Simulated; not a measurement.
## GdAg under changes of volume

One of the cells (24.374 Å³/atom); the others are scaled copies at fixed shape and fractional positions:

```
CELL_PARAMETERS angstrom
3.65300 0.00000 0.00000
0.00000 3.65300 0.00000
0.00000 0.00000 3.65300
ATOMIC_POSITIONS crystal
Gd 0.50000 0.50000 0.50000
Ag 0.00000 0.00000 0.00000
```

```yaml
Program: an electronic-structure code
Functional: PBEsol
Potentials_or_basis: built-in PAW
Cutoff: "420 eV (not typed: the program's choice for these potentials)"
k_mesh: 7 × 7 × 7
Occupations: fermi-dirac, width 0.05 eV
Spin: collinear spin, ferromagnetic start
Starting_moments: "[7.0, 0.0] μB"
```

```tsv
volume (Å³/atom)	energy over the lowest point (meV/atom)	pressure (GPa)	moment (μB per cell)
22.911	?	?	?
23.399	0.00	0.5	7.31
23.886	0.81	-0.9	7.30
24.374	5.58	-2.1	7.29
24.861	13.86	-3.2	7.29
25.349	25.27	-4.2	7.28
25.836	39.47	-5.0	7.27
```

Task: What does the run at 22.911 Å³/atom give?

Result: Energy over the lowest point 3.58 meV/atom; pressure 2.0 GPa; moment 7.33 μB per cell.

Worked out: A Birch-Murnaghan fit of order 3 (a polynomial in V^(-2/3)) to the other rows has its minimum at 23.55 Å³/atom with B0 = V·E''(V) = 68 GPa and B' = 4.6. It gives 3.62 meV/atom at 22.911 Å³/atom, against the run's 3.58, and -dE/dV = 2.0 GPa, against 2.0. A straight line through the other rows of the moment, of slope -0.0152 μB per Å³/atom, extrapolates to 7.32 μB, against the run's 7.33.

Energies are extrapolated to zero smearing.

Caveats: without U or exact exchange the f levels are misplaced, which can shift volumes; the PAW data sets come from PBE, with cores solved anew for the run's functional, which leaves a small shift of forces and pressure.

Timing: 7 timed runs behind this (PBEsol single point; inputs of 2 atoms) took 3.2 to 3.9 s of wall time each (median 3.7 s), on 2 threads of Arm Neoverse V1. Launch command: `dft run input.yaml --threads 2 --pin off --max-ram 5632MiB --backend cpu --events-out ev --progress --plain --runs-dir out`. The hosts were shared, so the times are rough. The program was a development build.
